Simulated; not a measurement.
Runs of the program on CrSBr. It takes space group Pmmn (No. 59, orthorhombic). Conventional cell: a = 3.540 Å, b = 4.755 Å, c = 8.394 Å, α = 90.00°, β = 90.00°, γ = 90.00°. Br (site symmetry mm2) has 2 Cr at 2.51 Å as nearest neighbours. Around Cr (site symmetry mm2) lie 4 S at 2.39 to 2.42 Å and 2 Br at 2.51 Å. S (site symmetry mm2) is surrounded by 4 Cr at 2.39 to 2.42 Å. The cell is a database's computed one.

```tsv
spin	fixed moment (μB)	pressure (GPa)	moment (μB)	largest force (eV/Å)
collinear, program default start	0.0	-7.9	0.00	0.72
collinear, ferromagnetic start	1.5	-5.4	1.50	0.49
collinear, ferromagnetic start	6.0	-2.9	6.00	0.34
collinear, ferromagnetic start	7.5	-0.1	7.50	0.13
collinear, ferromagnetic start	12.0	(a)	12.00	1.42
collinear, ferromagnetic start	9.0	3.0	9.00	0.69
collinear, ferromagnetic start	3.0	-5.4	3.00	(c)
collinear, ferromagnetic start	4.5	(b)	4.50	0.44
```

Alike in all rows: task single point; level PBEsol; potentials or basis built-in PAW; cell as given; k mesh 6 × 5 × 3; cutoff (eV) 420; smearing fermi-dirac 0.05 eV.

Q: Fill in the values left out.

A: (a) 10.3; (b) -5.1; (c) 0.53.

Caveats: the total moment is fixed, so each spin has its own Fermi level; the PAW data sets come from PBE, with cores solved anew for the run's functional, which leaves a small shift of forces and pressure; the thresholds are loose for stress; forces of over 1 eV/Å show positions far from the minimum, so gaps and moduli don't describe the material at rest (some runs).

Time and hardware: 8 timed runs behind this (PBEsol single point; inputs of 6 atoms) took 6.4 to 17 s of wall time each (median 14 s), on 2 threads of Arm Neoverse V1. Launch command: `dft run input.yaml --threads 2 --pin off --max-ram 5632MiB --backend cpu --events-out ev --progress --plain --runs-dir out`. The hosts were shared with other jobs. The program was a development build.
